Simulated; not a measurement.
# SnS: from bands to localised orbitals, part 2 of 4

Aim: build maximally localised Wannier functions for SnS from several sets of trial orbitals, and check spreads and centres, and how well the models interpolate the bands. Plan: PBE, anion s p, 2×4×4; PBE, anion s p, 2×6×6; PBE, anion p, 2×4×4; PBE, all s p, disentangled, 2×4×4; PBE, cation s and anion p, disentangled, 2×4×4; r2SCAN, anion s p, 2×4×4; r2SCAN, anion p, 2×4×4 (level, trial orbitals, Wannier mesh).

Plane waves, PAW; no spin-orbit coupling unless a run is so named. Earlier steps stand in the parts before.

**4. PBE, anion p, 2×4×4**

input.yaml reads:

```yaml
crystal:
  lattice:
    - [11.2184901763, 0.0, 0.0]
    - [0.0, 3.9617506888, 0.0]
    - [0.0, 0.0, 4.433476681]
  atoms:
    - { symbol: Sn, position: [0.119182331, 0.25, 0.1258110812] }
    - { symbol: Sn, position: [0.380817669, 0.75, 0.6258110812] }
    - { symbol: Sn, position: [0.619182331, 0.25, 0.3741889188] }
    - { symbol: Sn, position: [0.880817669, 0.75, 0.8741889188] }
    - { symbol: S, position: [0.8494992915, 0.25, 0.4871020043] }
    - { symbol: S, position: [0.6505007085, 0.75, 0.9871020043] }
    - { symbol: S, position: [0.3494992915, 0.25, 0.0128979957] }
    - { symbol: S, position: [0.1505007085, 0.75, 0.5128979957] }
kpoints:
  mp_grid: { grid: [2, 6, 4] }
  band_path:
    path:
      - [[0.0, 0.0, 0.0], [0.5, -1.883587866266e-34, 2.899908961791e-35], [0.5, 0.5, 3.241226934077e-34], [-3.543836463236e-50, 0.5, 2.951236037897e-34], [0.0, 0.0, 0.0], [-5.083862540407e-51, -6.736888829646e-51, 0.5], [0.5, -1.883587866266e-34, 0.5], [0.5, 0.5, 0.5], [8.528416350241e-51, 0.5, 0.5], [-5.083862540407e-51, -6.736888829646e-51, 0.5]]
      - [[0.5, -1.883587866266e-34, 2.899908961791e-35], [0.5, -1.883587866266e-34, 0.5]]
      - [[-3.543836463236e-50, 0.5, 2.951236037897e-34], [8.528416350241e-51, 0.5, 0.5]]
      - [[0.5, 0.5, 3.241226934077e-34], [0.5, 0.5, 0.5]]
    npoints: 10
hamiltonian:
  xc: pbe
scf:
  occupations: { method: fixed }
  n_extra_bands: 6
output:
  forces: false
  stress: false
  eigenvalues: true
  wannier:
    kmesh: [2, 4, 4]
    projections: [{ species: S, l: p, shell: 3 }]
    minimise: true
    write_hr: true
    conv_tol: 1.0e-08
    max_iter: 3000
```

The run is started by

```console
> dft run input.yaml --threads 4 --pin off --max-ram 5529MiB --backend cpu --events-out ev --progress --plain --runs-dir out
```

Output:

```text
Warning: RAYON_NUM_THREADS=4 ignored (pool sized by the plan → 4); use --threads N
scf.n_extra_bands = 6 over 40 filled bands (N_el = 80.0): the run solves 46 bands
Engine: dft, aarch64-unknown-linux-gnu
Pseudopotentials: kind: paw
Pseudopotential: Sn, paw, valence charge 14, recommended cutoff 420 eV (normal), Sn.paw
Pseudopotential: S, paw, valence charge 6, recommended cutoff 420 eV (normal), S.paw
Functional definition: PBE
  parameter kappa = 0.804
  parameter beta = 0.06672455060314922
  exchange = pbe_x(kappa = kappa, mu = beta*pi^2/3)
  correlation = pbe_c(beta = beta)
Crystal: 8 atoms, lattice volume = 197.045 Å³
Basis set: ecut = 420 eV, 3835 PW (Γ)
Bands: 46, of which v1, the nominal top of the filled ones, is band 40 counted from 1 (39 counted from 0)
Symmetry: 8 space group operations
Space group: Pnma (ITA 62), of the structure as read, at distance tolerance 5.8e-5 Å
k-points: 24 of 48
Non-local potential: Sn, projectors of the file, l = 0: 2, l = 1: 2, l = 2: 2, l = 3: 2
Non-local potential: S, projectors of the file, l = 0: 2, l = 1: 2, l = 2: 2
PAW form: soft (Blöchl's): semilocal exchange-correlation on the pseudo side does not see the compensation charge
PAW one-centre angular grid: Sn, 590 points (default); XC on 64 Gauss nodes
PAW one-centre angular grid: S, 110 points (default); XC on 64 Gauss nodes
Initial density: superposition of atomic densities (neutral atoms: chi_scale 0, normalization atom), corrected by the library's trained network
Initial wavefunctions: pseudopotential atomic-orbital guess
Functional: x = pbe(κ = 0.804, μ = 0.2195149727645171), c = pbe(β = 0.06672455060314922)
SCF iter   1: F=—  HF=-27708.681207 eV  |F-HF|=—  |Δ(HF+E_count)|=         —  Δρ=1.68e-3  dr2=9.71e-3  ethr=1.77e-3  ⟨swp⟩=5.0  Hψ=3771  notcnv=0  defer=77
preconditioner: auto → Resta (q_TF=auto, 2.348 Å⁻¹)  ε∞=3.2  [insulator: Δε(μ)=0.871 eV  Ē_g=15.922 eV  n_scr=48 (ndim 8)  ℏωp=23.7 eV  f_vac=0.000  ε∞_Penn≈3.2]
SCF iter   2: F=—  HF=-27708.676997 eV  |F-HF|=—  |Δ(HF+E_count)|=   4.21e-3  Δρ=7.12e-4  dr2=8.03e-4  ethr=1.21e-5  ⟨swp⟩=3.0  Hψ=2362  notcnv=0  defer=90
SCF iter   3: F=—  HF=-27708.677313 eV  |F-HF|=—  |Δ(HF+E_count)|=   3.16e-4  Δρ=3.31e-4  dr2=1.60e-4  ethr=1.00e-6  ⟨swp⟩=2.0  Hψ=1959  notcnv=0  defer=90
SCF iter   4: F=—  HF=-27708.677481 eV  |F-HF|=—  |Δ(HF+E_count)|=   1.68e-4  Δρ=8.52e-5  dr2=1.18e-5  ethr=2.00e-7  ⟨swp⟩=2.0  Hψ=1442  notcnv=0  defer=69
SCF iter   5: F=—  HF=-27708.677495 eV  |F-HF|=—  |Δ(HF+E_count)|=   1.41e-5  Δρ=1.36e-5  dr2=3.40e-7  ethr=1.48e-8  ⟨swp⟩=2.6  Hψ=1814  notcnv=0  defer=52
SCF iter   6: F=-27708.677496 eV  HF=-27708.677495 eV  |F-HF|=1.47e-8  |Δ(HF+E_count)|=   3.03e-7  Δρ=4.41e-6  dr2=3.48e-8  ethr=1.25e-10  ⟨swp⟩=10.6  Hψ=4125  notcnv=0
SCF 1 converged in 6 iterations: F = -27708.677496 eV  dr2 = 3.48e-8
NSCF: frozen V_eff on 124 k-points
NSCF: frozen V_eff on 20 k-points
the Wannier pass solved 20 of the 32 points of its mesh, and has the states at the others by symmetry: states obtained by the crystal's operations at points that were solved too leave a residual of 3.00e-13 eV (read by the count's bands and the next), within 1.67e-5 eV
SCF converged after 6 iterations
Free energy (F): -27708.677496 eV
Harris-Foulkes:  -27708.677495 eV  (|F-HF|=1.47e-8)
Internal energy: -27708.677496 eV  (E = F + TS)
E sigma→0 (E₀):  -27708.677496 eV
Fermi energy:    7.969104 eV
--- Per-component energies (eV) ---
  E_band       = -422.539913
  E_kinetic    = 1169.014427
  E_local      = -4385.553827  (includes V_loc(G=0)·N_el)
  E_nonlocal   = -16.113290
  E_hartree    = 2485.344856
  E_xc         = -1921.019746
  E_vxc        = -735.634016  (∫ρ·V_xc dr)
  E_paw        = -18936.828748  (= ΣΔE_a)
  E_vpaw       = -1424.944146  (= ΣTr[D̂ρ^β])
  E_aug_tail   = 0.000005  (compensation charges beyond the density's cutoff)
  E_ewald      = -6103.521173
  E_smearing   = -0.000000  (= −TS)
  E_closure    = 0.000000  (closes the sum)
  Σ components = -27708.677496   (vs F -27708.677496, Δ=0.00e0)
--- Band table (eV; the first three rows and the last of 24) ---
  k-point 0: bands = ["-13.2491", "-13.2325", "-13.2268", "-13.2179", "-13.2135", "-13.2084", "-13.2082", "-13.2029", "-13.1957", "-13.1941", "-13.1927", "-13.1820", "-13.1784", "-13.1753", "-13.1518", "-13.1503", "-13.1403", "-13.1379", "-13.1361", "-13.1251", "-5.7736", "-5.4695", "-4.5319", "-4.0730", "0.7614", "1.7667", "2.5126", "3.3496", "3.4128", "4.3735", "4.6113", "4.6833", "4.7498", "4.9781", "5.6959", "5.9155", "6.1638", "6.9690", "7.1710", "7.6220", "9.0987", "10.7903", "10.9012", "10.9541", "11.2405", "11.7506"]
  k-point 1: bands = ["-13.2446", "-13.2302", "-13.2286", "-13.2192", "-13.2159", "-13.2126", "-13.2085", "-13.2045", "-13.1909", "-13.1896", "-13.1871", "-13.1831", "-13.1776", "-13.1744", "-13.1520", "-13.1478", "-13.1421", "-13.1410", "-13.1344", "-13.1267", "-5.5126", "-5.2267", "-4.5611", "-4.1984", "0.1588", "1.4025", "1.4755", "2.4279", "3.3079", "4.8609", "4.9317", "5.2575", "5.5166", "5.7696", "5.7996", "6.1638", "6.6002", "6.8447", "7.5584", "7.7759", "9.5431", "9.5579", "10.4963", "10.7879", "10.8219", "11.1693"]
  k-point 2: bands = ["-13.2353", "-13.2353", "-13.2245", "-13.2245", "-13.2172", "-13.2172", "-13.2077", "-13.2077", "-13.1866", "-13.1866", "-13.1802", "-13.1802", "-13.1769", "-13.1769", "-13.1483", "-13.1483", "-13.1443", "-13.1443", "-13.1305", "-13.1305", "-4.9225", "-4.9225", "-4.6592", "-4.6592", "0.1509", "0.1509", "1.4408", "1.4408", "4.2604", "4.2604", "5.6045", "5.6045", "5.8447", "5.8447", "6.2680", "6.2680", "6.9942", "6.9942", "7.9555", "7.9555", "9.5761", "9.5761", "10.0917", "10.0917", "10.4680", "10.4680"]
  k-point 23: bands = ["-13.2418", "-13.2418", "-13.2418", "-13.2418", "-13.2036", "-13.2036", "-13.2036", "-13.2036", "-13.1865", "-13.1865", "-13.1865", "-13.1865", "-13.1615", "-13.1615", "-13.1615", "-13.1615", "-13.1297", "-13.1297", "-13.1297", "-13.1297", "-4.2777", "-4.2777", "-4.2777", "-4.2777", "1.1736", "1.1736", "1.1736", "1.1736", "3.5324", "3.5324", "3.5324", "3.5324", "4.2097", "4.2097", "4.2097", "4.2097", "6.4661", "6.4661", "6.4661", "6.4661", "10.6639", "10.6639", "10.6639", "10.6639", "12.4202", "12.4202"]
Wannier search: line search 1 of at most 3000: gauge-dependent spread (as the search counts it) 1.0109101 Å², largest recent change 2.0e-1 Å² and fall left 5.0e-4 Å² against conv_tol 1.0e-8 Å², 0 stops escaped
```

It took 27 s on 4 threads of Arm Neoverse N1, shared host; peak memory 0.8 GiB.

wannier.win, as written (k points left out):

```
! dft wannier90 interface
! projections by site (counted from 0) and shell: 4 3P, 5 3P, 6 3P, 7 3P
! states of the run's bands (counted from 1): combinations of 25-40
! their least projectability: 0.7256
num_bands = 12
num_wann  = 12
num_iter  = 2000
conv_tol = 1e-8
conv_window = 5
guiding_centres = true
write_hr = true

begin unit_cell_cart
Ang
  11.2184901763  0.0  0.0
  0.0  3.9617506888  0.0
  0.0  0.0  4.433476681
end unit_cell_cart

begin atoms_frac
Sn  0.119182331  0.25  0.1258110812
Sn  0.380817669  0.75  0.6258110812
Sn  0.619182331  0.25  0.3741889188
Sn  0.880817669  0.75  0.8741889188
S  0.8494992915  0.25  0.4871020043
S  0.6505007085  0.75  0.9871020043
S  0.3494992915  0.25  0.0128979957
S  0.1505007085  0.75  0.5128979957
end atoms_frac

mp_grid = 2 4 4
```

wannier.win names the bands that the functions span: combinations of 25-40 (counted from 1; 40 are filled). Combinations are drawn from entangled bands, so such a model needn't follow any one band.

The head of wannier.spreads.toml:

```toml
omega_i_ang2 = 32.363129450322376
omega_d_ang2 = 0.06070878521139863
omega_od_ang2 = 0.9014299765479583
omega_total_ang2 = 33.32526821208173
least_projectability = 0.725593461641561
b_vectors_match_mmn = true
n_iter = 33
converged = true
rejected_fitted_steps = 0
```

The functions (centres in Å, on-site energies from the top of the filled bands):

```csv
n,x,y,z,spread (Å²),on-site (eV),nearest atoms,distance (Å)
1,9.544,0.834,2.307,2.769,-3.701,S5,0.22
2,9.323,0.990,2.110,2.793,-3.589,S5,0.21
3,9.544,1.147,2.307,2.769,-3.701,S5,0.22
4,7.284,2.815,4.523,2.769,-3.701,S6,0.22
5,7.505,2.971,4.327,2.793,-3.589,S6,0.21
6,7.284,3.128,4.523,2.769,-3.701,S6,0.22
7,3.935,1.147,-0.090,2.769,-3.701,S7,0.22
8,3.714,0.990,0.106,2.793,-3.589,S7,0.21
9,3.935,0.834,-0.090,2.769,-3.701,S7,0.22
10,1.674,2.815,2.127,2.769,-3.701,S8,0.22
11,1.896,2.971,2.323,2.793,-3.589,S8,0.21
12,1.674,3.128,2.127,2.769,-3.701,S8,0.22
```

The largest hoppings ⟨m, 0|H|n, R⟩, one of each Hermitian pair (signs follow the phases of the functions):

```csv
m,n,R,distance (Å),t (eV)
12,8,0 1 0,3.40,0.523
8,10,0 0 0,3.40,-0.523
5,1,0 1 0,3.40,-0.523
3,5,0 0 0,3.40,-0.523
11,9,0 1 1,3.40,0.523
6,2,0 1 1,3.40,0.523
4,2,0 0 1,3.40,0.523
11,7,0 0 1,3.40,0.523
```

Interpolated bands at the corners of the path, eV from the top of the filled bands (the lowest 4 left out):

```csv
point,e5,e6,e7,e8,e9,e10,e11,e12
Γ,-3.31,-3.04,-2.74,-2.32,-2.22,-2.11,-1.87,-1.86
X,-3.26,-3.26,-2.25,-2.25,-2.11,-2.11,-2.05,-2.05
S,-3.11,-3.11,-3.11,-3.11,-2.39,-2.39,-2.39,-2.39
Y,-3.64,-3.64,-2.78,-2.78,-2.56,-2.56,-2.08,-2.08
Γ,-3.31,-3.04,-2.74,-2.32,-2.22,-2.11,-1.87,-1.86
Z,-3.61,-3.61,-2.41,-2.41,-2.17,-2.17,-1.75,-1.75
U,-2.90,-2.90,-2.41,-2.41,-2.38,-2.38,-2.18,-2.18
R,-3.87,-3.87,-3.87,-3.87,-2.92,-2.92,-2.92,-2.92
T,-3.97,-3.97,-3.53,-3.53,-3.49,-3.49,-3.01,-3.01
Z,-3.61,-3.61,-2.41,-2.41,-2.17,-2.17,-1.75,-1.75
X,-3.26,-3.26,-2.25,-2.25,-2.11,-2.11,-2.05,-2.05
U,-2.90,-2.90,-2.41,-2.41,-2.38,-2.38,-2.18,-2.18
Y,-3.64,-3.64,-2.78,-2.78,-2.56,-2.56,-2.08,-2.08
T,-3.97,-3.97,-3.53,-3.53,-3.49,-3.49,-3.01,-3.01
S,-3.11,-3.11,-3.11,-3.11,-2.39,-2.39,-2.39,-2.39
R,-3.87,-3.87,-3.87,-3.87,-2.92,-2.92,-2.92,-2.92
```

Along the path each interpolated band stays within 1.44, 1.44, 1.60, 1.60, 0.38, 0.38, 0.69, 0.69, 0.89, 0.89, 0.89, 0.89 eV of the nearest computed level, from the lowest band up.

Misses of an eV or more mean that the model does not follow those bands.

(Continued in part 3 of 4.)
